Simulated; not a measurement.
# TiSi (Amm2): notebook

Runs on TiSi. Level: PBEsol. Tasks: relaxation of cell and atoms.

Program: an electronic-structure code. These are calculated values, not measurements. Logs are shortened: lines on timing, memory, paths and dates and some standing lists are left out, and cuts for length are marked.

## (1) The crystal as given

Symmetry: Amm2, No. 38, orthorhombic system. Conventional cell: a = 3.799 Å, b = 3.613 Å, c = 4.279 Å, α = 90.00°, β = 90.00°, γ = 90.00°. Around Ti (site symmetry mm2) lie 8 Si at 2.62 to 2.90 Å and 4 Ti at 2.80 Å. Si (site symmetry mm2) is surrounded by 8 Ti at 2.62 to 2.90 Å and 4 Si at 2.80 Å.

The cell comes from a database or a generator and needn't be the stable form of this composition.

## (2) Relaxation of cell and atoms, PBEsol

input.yaml

```yaml
crystal:
  lattice:
    - [3.798949, 0.0, 0.0]
    - [0.0, 1.806697, 2.139481]
    - [0.0, -1.806697, 2.139481]
  atoms:
    - { symbol: Ti, position: [0.0, 0.044836, 0.044836] }
    - { symbol: Si, position: [0.5, 0.556664, 0.556664] }
kpoints:
  mp_grid: { grid: [7, 10, 10] }
scf:
  occupations: { method: fermi_dirac, width: 0.05 }
hamiltonian:
  xc: pbesol
  pseudopotentials: { kind: all_electron, lapw: { basis_error: 0.001 } }
output:
  forces: true
  stress: true
relax:
  f_tol: 0.02
  max_steps: 60
  cell: {}
```

Potentials or basis: all-electron LAPW, scalar-relativistic.

Command:

```sh
dft run input.yaml --threads 1 --pin off --max-ram 3072MiB --backend cpu --events-out ev --progress --plain --runs-dir out
```

What it wrote:

```text
Warning: RAYON_NUM_THREADS=1 ignored (pool sized by the plan → 1); use --threads N
The last accepted step is kept in <dir> (removed where the run ends without a failure and the disk answers)
LAPW: plane waves up to 8.115 Å⁻¹, error target 1.0e-3 eV per atom; small_component_spin mean_spin; Si in spheres of 1.185 Å, 12 of its electrons in bands, Dirac shells []; Ti in spheres of 1.358 Å, 12 of its electrons in bands, Dirac shells [] (how accurate: hamiltonian.pseudopotentials.lapw.basis_error, Limitations)
Engine: dft, x86_64-unknown-linux-gnu
Pseudopotentials: kind: all_electron
Pseudopotential: Ti, LAPW, valence charge 12, lapw/all_electron/scalar/gaussian/Ti, Koelling and Harmon's equation, gaussian nucleus
Pseudopotential: Si, LAPW, valence charge 12, lapw/all_electron/scalar/gaussian/Si, Koelling and Harmon's equation, gaussian nucleus
Functional definition: PBEsol
  exchange = pbesol_x
  correlation = pbesol_c
Crystal: 2 atoms, lattice volume = 29.369 Å³
Basis set: ecut = 250.89411634967132 eV, 261 PW (Γ), exchange–correlation at level 2
Bands: 16, of which v1, the nominal top of the filled ones, is band 12 counted from 1 (11 counted from 0)
Symmetry: 4 space group operations
Space group: Amm2 (ITA 38), of the structure as read, at distance tolerance 3.1e-5 Å
k-points: 124 of 700 (time reversal used)
Non-local potential: Ti, projectors of the file, none
Non-local potential: Si, projectors of the file, none
Initial density: superposition of atomic densities (chi_scale 0.1, normalization cell, long waves kept (reshape's long-wave potential 0.00 eV rms))
Initial wavefunctions: plane waves of lowest kinetic energy (no species holds an atomic orbital)
Functional: x = pbesol(κ = 0.804, μ = 0.12345679012345678), c = pbesol(β = 0.046)
iter 1 solved again at ethr=8.13e-4 eV; its pass at ethr=1.00e-1 eV (dr2=1.95e-1 eV) is discarded
SCF iter   1: F=—  HF=-31086.954634 eV  |F-HF|=—  |Δ(HF+E_count)|=         —  Δρ=2.52e-2  dr2=1.95e-1  ethr=8.13e-4  ⟨swp⟩=2.6  Hψ=13924  notcnv=0
preconditioner: auto → none  [metal: Δε(μ)=0.033 eV  Ē_g=6.348 eV  σ=0.050 eV  W_gap=0.16  n_scr=6 (ndim 8)  ℏωp=19.4 eV  f_vac=0.000  D(μ)=1.06/eV (n_scr^D=6)  sad-step TF]
SCF iter   2: F=—  HF=-31086.838813 eV  |F-HF|=—  |Δ(HF+E_count)|=   1.16e-1  Δρ=1.80e-2  dr2=2.22e-1  ethr=8.13e-4  ⟨swp⟩=2.7  Hψ=6234  notcnv=0
SCF iter   3: F=—  HF=-31086.822283 eV  |F-HF|=—  |Δ(HF+E_count)|=   1.65e-2  Δρ=1.49e-2  dr2=1.36e-1  ethr=8.13e-4  ⟨swp⟩=3.0  Hψ=6883  notcnv=0
iter 4 solved again at ethr=1.27e-5 eV; its pass at ethr=5.67e-4 eV (dr2=3.06e-3 eV) is discarded
SCF iter   4: F=—  HF=-31086.768984 eV  |F-HF|=—  |Δ(HF+E_count)|=   5.33e-2  Δρ=3.43e-3  dr2=3.05e-3  ethr=1.27e-5  ⟨swp⟩=2.0  Hψ=10119  notcnv=0
SCF iter   5: F=—  HF=-31086.768759 eV  |F-HF|=—  |Δ(HF+E_count)|=         —  Δρ=3.21e-4  dr2=7.01e-5  ethr=1.27e-5  ⟨swp⟩=2.0  Hψ=5640  notcnv=0
the basis was enlarged: its passes take 282.4 KiB over the memory plan, 1 of 1 planned eigensolver slots
SCF iter   6: F=—  HF=-31086.768724 eV  |F-HF|=—  |Δ(HF+E_count)|=   3.58e-5  Δρ=4.13e-5  dr2=4.14e-7  ethr=2.92e-7  ⟨swp⟩=2.3  Hψ=5682  notcnv=0
SCF iter   7: F=-31086.768724 eV  HF=-31086.768724 eV  |F-HF|=1.24e-7  |Δ(HF+E_count)|=   7.00e-9  Δρ=1.11e-5  dr2=8.28e-8  ethr=1.73e-9  ⟨swp⟩=3.0  Hψ=6105  notcnv=0
SCF 1 converged in 7 iterations: F = -31086.768724 eV  dr2 = 8.28e-8
relax step   1: F+E_penalty+E_count = -31086.76872353 eV  Δ(F+E_penalty+E_count) = +0.000e0 eV  max|allowed force component| = 4.174e-2 eV/Å  Δτ_max = 0.0000 Å  P = -4.477 GPa  Ω = 29.369 Å³  (7 SCF iters, accepted)
Crystal: 2 atoms, lattice volume = 28.119 Å³
Basis set: ecut = 258.2759173750248 eV, 261 PW (Γ), exchange–correlation at level 2
Initial density: handed on by an earlier stage of this run
Initial wavefunctions: those handed on with the density
iter 1 solved again at ethr=1.25e-5 eV; its pass at ethr=1.00e-1 eV (dr2=3.00e-3 eV) is discarded
SCF iter   1: F=—  HF=-31086.786643 eV  |F-HF|=—  |Δ(HF+E_count)|=         —  Δρ=2.36e-3  dr2=2.97e-3  ethr=1.25e-5  ⟨swp⟩=3.6  Hψ=11864  notcnv=0
preconditioner: auto → none  [metal: Δε(μ)=0.043 eV  Ē_g=6.372 eV  σ=0.050 eV  W_gap=0.21  n_scr=6 (ndim 8)  ℏωp=19.8 eV  f_vac=0.000  D(μ)=1.13/eV (n_scr^D=6)]
SCF iter   2: F=—  HF=-31086.786938 eV  |F-HF|=—  |Δ(HF+E_count)|=   2.96e-4  Δρ=2.12e-3  dr2=3.03e-3  ethr=1.24e-5  ⟨swp⟩=3.0  Hψ=5970  notcnv=0
iter 3 solved again at ethr=4.06e-7 eV; its pass at ethr=1.24e-5 eV (dr2=9.74e-5 eV) is discarded
SCF iter   3: F=—  HF=-31086.785769 eV  |F-HF|=—  |Δ(HF+E_count)|=   1.17e-3  Δρ=6.34e-4  dr2=9.75e-5  ethr=4.06e-7  ⟨swp⟩=2.0  Hψ=9636  notcnv=0
SCF iter   4: F=—  HF=-31086.785740 eV  |F-HF|=—  |Δ(HF+E_count)|=   2.84e-5  Δρ=8.17e-5  dr2=1.07e-6  ethr=4.06e-7  ⟨swp⟩=2.0  Hψ=5619  notcnv=0
SCF iter   5: F=-31086.785740 eV  HF=-31086.785740 eV  |F-HF|=3.75e-9  |Δ(HF+E_count)|=   5.08e-8  Δρ=1.45e-5  dr2=3.05e-8  ethr=4.44e-9  ⟨swp⟩=2.8  Hψ=5783  notcnv=0
SCF 2 converged in 5 iterations: F = -31086.785740 eV  dr2 = 3.05e-8
relax step   2: F+E_penalty+E_count = -31086.78574035 eV  Δ(F+E_penalty+E_count) = -1.702e-2 eV  max|allowed force component| = 3.938e-2 eV/Å  Δτ_max = 0.0087 Å  P = +1.157 GPa  Ω = 28.119 Å³  (5 SCF iters, accepted)
Crystal: 2 atoms, lattice volume = 28.271 Å³
Basis set: ecut = 257.3502706966943 eV, 261 PW (Γ), exchange–correlation at level 2
iter 1 solved again at ethr=4.07e-7 eV; its pass at ethr=1.00e-1 eV (dr2=9.78e-5 eV) is discarded
SCF iter   1: F=—  HF=-31086.787342 eV  |F-HF|=—  |Δ(HF+E_count)|=         —  Δρ=5.40e-4  dr2=1.40e-4  ethr=4.07e-7  ⟨swp⟩=4.0  Hψ=12837  notcnv=0
preconditioner: auto → none  [metal: Δε(μ)=0.028 eV  Ē_g=6.360 eV  σ=0.050 eV  W_gap=0.14  n_scr=6 (ndim 8)  ℏωp=19.8 eV  f_vac=0.000  D(μ)=1.08/eV (n_scr^D=6)]
SCF iter   2: F=—  HF=-31086.787323 eV  |F-HF|=—  |Δ(HF+E_count)|=   1.99e-5  Δρ=3.39e-4  dr2=7.42e-5  ethr=4.07e-7  ⟨swp⟩=3.0  Hψ=6029  notcnv=0
SCF iter   3: F=—  HF=-31086.787299 eV  |F-HF|=—  |Δ(HF+E_count)|=   2.33e-5  Δρ=1.61e-4  dr2=1.19e-5  ethr=3.09e-7  ⟨swp⟩=2.2  Hψ=5652  notcnv=0
iter 4 solved again at ethr=3.80e-9 eV; its pass at ethr=4.97e-8 eV (dr2=9.12e-7 eV) is discarded
SCF iter   4: F=—  HF=-31086.787296 eV  |F-HF|=—  |Δ(HF+E_count)|=   3.69e-6  Δρ=5.34e-5  dr2=9.03e-7  ethr=3.80e-9  ⟨swp⟩=2.0  Hψ=9625  notcnv=0
SCF iter   5: F=-31086.787295 eV  HF=-31086.787295 eV  |F-HF|=1.51e-8  |Δ(HF+E_count)|=   1.99e-7  Δρ=9.38e-6  dr2=1.85e-8  ethr=3.76e-9  ⟨swp⟩=2.0  Hψ=5620  notcnv=0
SCF 3 converged in 5 iterations: F = -31086.787295 eV  dr2 = 1.85e-8
relax step   3: F+E_penalty+E_count = -31086.78729541 eV  Δ(F+E_penalty+E_count) = -1.555e-3 eV  max|allowed force component| = 2.931e-2 eV/Å  Δτ_max = 0.0038 Å  P = +0.200 GPa  Ω = 28.271 Å³  (5 SCF iters, accepted)
Crystal: 2 atoms, lattice volume = 28.282 Å³
Basis set: ecut = 257.2811408698346 eV, 261 PW (Γ), exchange–correlation at level 2
iter 1 solved again at ethr=2.76e-6 eV; its pass at ethr=1.00e-1 eV (dr2=6.61e-4 eV) is discarded
SCF iter   1: F=—  HF=-31086.788025 eV  |F-HF|=—  |Δ(HF+E_count)|=         —  Δρ=1.31e-3  dr2=7.10e-4  ethr=2.76e-6  ⟨swp⟩=3.9  Hψ=12112  notcnv=0
preconditioner: auto → none  [metal: Δε(μ)=0.035 eV  Ē_g=6.360 eV  σ=0.050 eV  W_gap=0.17  n_scr=6 (ndim 8)  ℏωp=19.7 eV  f_vac=0.000  D(μ)=1.09/eV (n_scr^D=6)]
SCF iter   2: F=—  HF=-31086.787929 eV  |F-HF|=—  |Δ(HF+E_count)|=   9.58e-5  Δρ=7.84e-4  dr2=3.84e-4  ethr=2.76e-6  ⟨swp⟩=2.6  Hψ=5724  notcnv=0
SCF iter   3: F=—  HF=-31086.787815 eV  |F-HF|=—  |Δ(HF+E_count)|=   1.14e-4  Δρ=4.27e-4  dr2=8.14e-5  ethr=1.60e-6  ⟨swp⟩=2.3  Hψ=5658  notcnv=0
SCF iter   4: F=—  HF=-31086.787791 eV  |F-HF|=—  |Δ(HF+E_count)|=   2.40e-5  Δρ=1.55e-4  dr2=8.98e-6  ethr=3.39e-7  ⟨swp⟩=2.0  Hψ=5622  notcnv=0
iter 5 solved again at ethr=8.74e-10 eV; its pass at ethr=3.74e-8 eV (dr2=2.10e-7 eV) is discarded
SCF iter   5: F=—  HF=-31086.787789 eV  |F-HF|=—  |Δ(HF+E_count)|=   2.35e-6  Δρ=2.71e-5  dr2=2.09e-7  ethr=8.74e-10  ⟨swp⟩=2.0  Hψ=9627  notcnv=0
SCF iter   6: F=-31086.787789 eV  HF=-31086.787789 eV  |F-HF|=4.73e-11  |Δ(HF+E_count)|=   4.19e-8  Δρ=3.24e-6  dr2=1.57e-9  ethr=8.70e-10  ⟨swp⟩=2.0  Hψ=5622  notcnv=0
SCF 4 converged in 6 iterations: F = -31086.787789 eV  dr2 = 1.57e-9
relax step   4: F+E_penalty+E_count = -31086.78778879 eV  Δ(F+E_penalty+E_count) = -4.934e-4 eV  max|allowed force component| = 7.221e-3 eV/Å  Δτ_max = 0.0100 Å  P = -0.129 GPa  Ω = 28.282 Å³  (6 SCF iters, accepted)
Crystal: 2 atoms, lattice volume = 28.251 Å³
Basis set: ecut = 257.4704819163669 eV, 261 PW (Γ), exchange–correlation at level 2
iter 1 solved again at ethr=1.20e-7 eV; its pass at ethr=1.00e-1 eV (dr2=2.88e-5 eV) is discarded
SCF iter   1: F=—  HF=-31086.787990 eV  |F-HF|=—  |Δ(HF+E_count)|=         —  Δρ=2.45e-4  dr2=3.45e-5  ethr=1.20e-7  ⟨swp⟩=5.0  Hψ=12891  notcnv=0
preconditioner: auto → none  [metal: Δε(μ)=0.021 eV  Ē_g=6.367 eV  σ=0.050 eV  W_gap=0.10  n_scr=6 (ndim 8)  ℏωp=19.8 eV  f_vac=0.000  D(μ)=1.06/eV (n_scr^D=6)]
SCF iter   2: F=—  HF=-31086.787988 eV  |F-HF|=—  |Δ(HF+E_count)|=   1.90e-6  Δρ=1.95e-4  dr2=2.51e-5  ethr=1.20e-7  ⟨swp⟩=3.0  Hψ=6056  notcnv=0
SCF iter   3: F=—  HF=-31086.787980 eV  |F-HF|=—  |Δ(HF+E_count)|=   8.10e-6  Δρ=7.02e-5  dr2=2.55e-6  ethr=1.05e-7  ⟨swp⟩=2.2  Hψ=5648  notcnv=0
iter 4 solved again at ethr=4.63e-10 eV; its pass at ethr=1.06e-8 eV (dr2=1.11e-7 eV) is discarded
SCF iter   4: F=—  HF=-31086.787979 eV  |F-HF|=—  |Δ(HF+E_count)|=   8.24e-7  Δρ=2.03e-5  dr2=1.10e-7  ethr=4.63e-10  ⟨swp⟩=2.0  Hψ=9628  notcnv=0
SCF iter   5: F=-31086.787979 eV  HF=-31086.787979 eV  |F-HF|=2.10e-9  |Δ(HF+E_count)|=   1.44e-8  Δρ=3.44e-6  dr2=2.03e-9  ethr=4.57e-10  ⟨swp⟩=2.0  Hψ=5623  notcnv=0
SCF 5 converged in 5 iterations: F = -31086.787979 eV  dr2 = 2.03e-9
relax step   5: F+E_penalty+E_count = -31086.78797909 eV  Δ(F+E_penalty+E_count) = -1.903e-4 eV  max|allowed force component| = 3.050e-3 eV/Å  Δτ_max = 0.0016 Å  P = +0.013 GPa  Ω = 28.251 Å³  (5 SCF iters, accepted)
Crystal: 2 atoms, lattice volume = 28.261 Å³
Basis set: ecut = 257.4060671325273 eV, 261 PW (Γ), exchange–correlation at level 2
iter 1 solved again at ethr=5.58e-8 eV; its pass at ethr=1.00e-1 eV (dr2=1.34e-5 eV) is discarded
SCF iter   1: F=—  HF=-31086.788003 eV  |F-HF|=—  |Δ(HF+E_count)|=         —  Δρ=2.07e-4  dr2=2.26e-5  ethr=5.58e-8  ⟨swp⟩=4.7  Hψ=12367  notcnv=0
preconditioner: auto → none  [metal: Δε(μ)=0.033 eV  Ē_g=6.367 eV  σ=0.050 eV  W_gap=0.16  n_scr=6 (ndim 8)  ℏωp=19.8 eV  f_vac=0.000  D(μ)=1.06/eV (n_scr^D=6)]
SCF iter   2: F=—  HF=-31086.788003 eV  |F-HF|=—  |Δ(HF+E_count)|=   2.23e-7  Δρ=1.67e-4  dr2=1.96e-5  ethr=5.58e-8  ⟨swp⟩=3.0  Hψ=6130  notcnv=0
SCF iter   3: F=—  HF=-31086.787997 eV  |F-HF|=—  |Δ(HF+E_count)|=   6.72e-6  Δρ=5.41e-5  dr2=1.36e-6  ethr=5.58e-8  ⟨swp⟩=2.4  Hψ=5677  notcnv=0
iter 4 solved again at ethr=1.79e-10 eV; its pass at ethr=5.68e-9 eV (dr2=4.30e-8 eV) is discarded
SCF iter   4: F=-31086.787996 eV  HF=-31086.787996 eV  |F-HF|=2.79e-8  |Δ(HF+E_count)|=   4.53e-7  Δρ=1.22e-5  dr2=4.24e-8  ethr=1.79e-10  ⟨swp⟩=2.0  Hψ=9626  notcnv=0
SCF 6 converged in 4 iterations: F = -31086.787996 eV  dr2 = 4.24e-8
relax step   6: F+E_penalty+E_count = -31086.78799610 eV  Δ(F+E_penalty+E_count) = -1.701e-5 eV  max|allowed force component| = 2.216e-4 eV/Å  Δτ_max = 0.0012 Å  P = +0.004 GPa  Ω = 28.261 Å³  (4 SCF iters, accepted)
Basis set: ecut = 257.4060671325273 eV, 269 PW (Γ), exchange–correlation at level 2
iter 1 solved again at ethr=2.53e-10 eV; its pass at ethr=1.00e-1 eV (dr2=6.07e-8 eV) is discarded
SCF iter   1: F=—  HF=-31086.787997 eV  |F-HF|=—  |Δ(HF+E_count)|=         —  Δρ=1.48e-5  dr2=4.42e-8  ethr=2.53e-10  ⟨swp⟩=5.1  Hψ=15357  notcnv=0  reapply=74
preconditioner: auto → none  [metal: Δε(μ)=0.031 eV  Ē_g=6.366 eV  σ=0.050 eV  W_gap=0.15  n_scr=6 (ndim 8)  ℏωp=19.8 eV  f_vac=0.000  D(μ)=1.06/eV (n_scr^D=6)]
SCF iter   2: F=-31086.787997 eV  HF=-31086.787997 eV  |F-HF|=5.10e-8  |Δ(HF+E_count)|=   4.53e-9  Δρ=8.85e-6  dr2=3.15e-8  ethr=1.84e-10  ⟨swp⟩=3.0  Hψ=5860  notcnv=0
SCF 7 converged in 2 iterations: F = -31086.787997 eV  dr2 = 3.15e-8
relax step   7: F+E_penalty+E_count = -31086.78799734 eV  Δ(F+E_penalty+E_count) = -1.242e-6 eV  max|allowed force component| = 1.979e-4 eV/Å  Δτ_max = 0.0000 Å  P = +0.002 GPa  Ω = 28.261 Å³  stress off target by 3.53e-3 GPa  SCF on the basis re-selected at this cell (its energy is not comparable with the rows above)  (2 SCF iters)
basis re-selected at this cell: Δ(F+E_penalty+E_count) = -1.242e-6 eV, ΔP = -0.001 GPa vs the last step (what re-selecting the basis moved, after the strain that the cell walked since its last selection, with what the two solves' SCF thresholds leave and, on support functions, any second-order correction that the steps lacked; it is no measure of the basis error at this ecutwfc). This SCF's stress stands 3.53e-3 GPa from its target on what of the cell is left free (relax.cell.stress_tol is 5.00e-2 GPa) and its largest allowed force component is 1.98e-4 eV/Å (relax.f_tol is 2.00e-2 eV/Å): within both
SCF converged after 2 iterations
Free energy (F): -31086.787997 eV
Harris-Foulkes:  -31086.787997 eV  (|F-HF|=5.10e-8)
Internal energy: -31086.779260 eV  (E = F + TS)
E sigma→0 (E₀):  -31086.783629 eV
Entropy (-TS):   -0.008737 eV (-4.369 meV/atom)
Fermi energy:    14.930533 eV
--- Per-component energies (eV) ---
  E_band       = -789.869735
  E_kinetic    = 31327.654366
  E_xc         = -1677.987149
  E_electrostatic = -60736.446477  (all electrons and nuclei)
  E_smearing   = -0.008737  (= −TS)
  E_closure    = 0.000000  (closes the sum)
  E_atoms      = -31072.565870  (free atoms, spherical and without spin; not in F)
  Σ components = -31086.787997   (vs F -31086.787997, Δ=0.00e0)
  Basis errors (estimates in eV, not in F): energy 1.5e-4 per atom: plane waves 1.1e-4 (6.1e-5 summed), levels above the bands 1.9e-22, relativity 6.2e-9, radial functions 4.1e-5, core shells 2.4e-7; eigenvalues (radial functions only) 4.8e-7; not estimated: angular momenta, meshes, grids; target (lapw.basis_error) 1.0e-3; muffin-tin radii Si 1.170 Å, Ti 1.341 Å
--- Forces (eV/Å), atoms counted from 1 ---
  atom   1  Ti     0.00000000     0.00000000     0.00019718
  atom   2  Si    -0.00000000    -0.00000000    -0.00019856
  max |Σ_I F_I| component: 1.37e-6 eV/Å
--- Stress (GPa, compression-positive) ---
        0.003526      -0.000000       0.000000
       -0.000000       0.003527       0.000000
        0.000000       0.000000       0.000438
  P = ⅓ Tr σ = 0.0025 GPa (0.025 kbar)
--- Relaxed structure (6 steps of the walk, 6 accepted, 1 SCFs on fresh bases) ---
  F+E_penalty+E_count = -31086.78799734 eV   max|allowed force component| = 1.979e-4 eV/Å   (the final SCF, on the basis selected at the relaxed cell)
  cell:  # Å, volume = 28.2615 Å³
    - [3.801661645027088, 1.4633909275462181e-18, 6.528880040596153e-18]
    - [4.372872285666301e-18, 1.7941597587124647, 2.0717158778005333]
    - [2.9809588913959512e-18, -1.7941597587124647, 2.0717158778005333]
  atoms:
    - { symbol: Ti, position: [-3.6861349943452854e-19, 0.050731437443904986, 0.050731437443904986] }
    - { symbol: Si, position: [0.5, 0.5507685625560951, 0.5507685625560951] }
```

Wall time 3.3 min (1 thread of Intel Xeon at 2.50GHz (Skylake/Cascade Lake), shared host); peak memory 0.39 GiB.

Results:

```
Free energy                            : -31086.7880 eV
Relaxed volume                         : 14.13 Å³/atom
Relaxed cell                           : a = 3.802 Å, b = 2.741 Å, c = 2.741 Å, α = 81.79°, β = 90.00°, γ = 90.00°
Space group after relaxing (to 0.05 Å) : Cmmm (No. 65)
Energy gained by relaxing              : 9.6 meV/atom
Ionic steps                            : 7
Pressure after relaxing                : 0.0 GPa
```

The path:
```
step  energy change (eV)  largest force (eV/Å)  volume (Å³)
   1              0.0000                0.0417        29.37
   2             -0.0170                0.0394        28.12
   3             -0.0186                0.0293        28.27
   4             -0.0191                0.0072        28.28
   5             -0.0193                0.0031        28.25
   6             -0.0193                0.0002        28.26
   7             -0.0193                0.0002        28.26
```

Final structure:
```
CELL_PARAMETERS angstrom
3.80166 0.00000 0.00000
0.00000 1.79416 2.07172
0.00000 -1.79416 2.07172
ATOMIC_POSITIONS crystal
Ti 0.00000 0.05073 0.05073
Si 0.50000 0.55077 0.55077
```

(Continued in part 2 of 2.)
